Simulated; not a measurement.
## KAlH₄ — experiment and calculation at the nuclei

Cell of run 1: a computed structure from the Materials Project (it need not be an observed phase), its atoms then relaxed with PBE in this cell.

Space group Pnma (No. 62); a = 8.7681, b = 5.7201, c = 7.2713 Å.

```
site  Wyckoff  site symmetry       x       y       z
   K       4c            .m.  0.8242  0.7500  0.8352
  Al       4c            .m.  0.5703  0.2500  0.8206
  H9       8d              1  0.9201  0.9799  0.1876
 H17       4c            .m.  0.7178  0.2500  0.9570
 H21       4c            .m.  0.0900  0.7500  0.4333
```

One atom of each set is listed.

All runs are DFT with the program (plane waves and PAW, scalar-relativistic unless spin–orbit coupling is named, Γ-centred meshes, Fermi–Dirac smearing) in this cell.

Run 1: PBE, atoms relaxed; 420 eV, 3×5×4 k-points, smearing 0.02 eV.

Al-27: I = 5/2, Q = 146.6 mb; ³⁹K: I = 3/2, Q = 60.30 mb (Pyykkö 2018). C_Q = eQV_zz/h.

**Question.** Give |C_Q| of Al-27, η at Al, |C_Q| of ³⁹K, η at K for each run, and set them against experiment.

**Answer.** 

```
      quantity  unit  measured  run 1
|C_Q| of Al-27   MHz       1.3   1.33
       η at Al     –      0.64   0.66
  |C_Q| of ³⁹K   MHz     0.562  0.869
        η at K     –      0.74   0.64
```

For the |C_Q| of Al-27, the calculation misses by +2 %. For the η at Al, the calculation misses by +0.02. For the |C_Q| of ³⁹K, the calculation misses by +55 %. For the η at K, the calculation misses by -0.10.

**Where the measured values come from.**

“On the Use of Solomon Echoes in 27Al NMR Studies of Complex Aluminium Hydrides”, 2023, pmc:10784626 reports or quotes, for a powder: |C_Q| of Al-27 1.30 ± 0.02 MHz; η at Al 0.64 ± 0.02; |C_Q| of ³⁹K 0.562 MHz; η at K 0.74. On the |C_Q| of Al-27: sign not determined. On the |C_Q| of ³⁹K: literature value quoted for comparison; sign omitted. On the η at K: literature value quoted for comparison.

The cell is a computed one and can differ from the measured cell by some per cent in volume. The runs hold the atoms at rest, while the measurements include thermal motion.

The run behind this (24 atoms in its input) took 55 s (wall time) on one thread of Arm Neoverse V1, with a peak memory of 0.67 GiB. Launch command: `dft run input.yaml --threads 1 --pin off --max-ram 3072MiB --backend cpu --events-out ev --progress --plain --runs-dir out`. The host was shared, and the program was a development build.
